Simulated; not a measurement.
A (001) slab of Na4HgP2 (R-3m (No. 166)), 14 planes, outer planes Na (top) and Na (bottom), with 14 atoms (Na8Hg2P4) in a surface cell of A = 21.414 Å², as cut from the bulk:

```yaml
crystal:
  lattice:
    - [4.97263, 0.00000, 0.00000]
    - [-2.48631, 4.30642, 0.00000]
    - [0.00000, 0.00000, 29.86991]
  atoms:
    - { symbol: Na, position: [0.00000, 0.00000, 0.25109] }
    - { symbol: P, position: [0.66667, 0.33333, 0.27874] }
    - { symbol: Na, position: [0.33333, 0.66667, 0.29966] }
    - { symbol: Hg, position: [0.66667, 0.33333, 0.35836] }
    - { symbol: Na, position: [0.00000, 0.00000, 0.41706] }
    - { symbol: P, position: [0.66667, 0.33333, 0.43799] }
    - { symbol: Na, position: [0.33333, 0.66667, 0.46564] }
    - { symbol: Na, position: [0.66667, 0.33333, 0.53436] }
    - { symbol: P, position: [0.33333, 0.66667, 0.56201] }
    - { symbol: Na, position: [0.00000, 0.00000, 0.58294] }
    - { symbol: Hg, position: [0.33333, 0.66667, 0.64164] }
    - { symbol: Na, position: [0.66667, 0.33333, 0.70034] }
    - { symbol: P, position: [0.33333, 0.66667, 0.72126] }
    - { symbol: Na, position: [0.00000, 0.00000, 0.74891] }
```

Computed with an electronic-structure code, DFT PBEsol, scalar-relativistic, plane waves, PAW. Settings: cutoff 420 eV, Γ-centred mesh 6×6×1 on the computed 14-atom cell, Gaussian smearing of 0.05 eV; no spin polarisation. The cell repeats along c with a dipole correction in the vacuum.

Against the same 14 atoms in the bulk, the slab as cut lies 0.598 eV higher and the relaxed slab 0.558 eV higher.

Problem. Work out the surface energy before and after relaxation.

Solution. The slab has two faces, so γ = (E_slab − N·E_bulk)/(2A), the mean of both. As cut: 0.598/(2 × 21.414) = 0.0140 eV/Å², and 1 eV/Å² = 16.02 J/m², so γ = 0.22 J/m². Relaxed: 0.558/(2 × 21.414) = 0.0130 eV/Å² = 0.21 J/m². Relaxation recovers 7 % of the cost of cutting.

Problem. What is the ideal work of this cut, per area?

Solution. Griffith's ideal work is 2γ: 0.45 J/m² if the new faces stay rigid, 0.42 J/m² if they relax. Other cuts parallel to this plane can cost less. One thickness was run, 14 planes, so γ can still shift with it.

Wall times, where recorded: PBEsol single point (2 runs, 7 to 14 atoms), 41 to 43 s each; PBEsol cell relaxation (7 atoms), 46 s; PBEsol relaxation (14 atoms), 2 min. They ran on one thread (processor not recorded). The times give a sense of scale, and aren't a controlled comparison. The program was a development build.
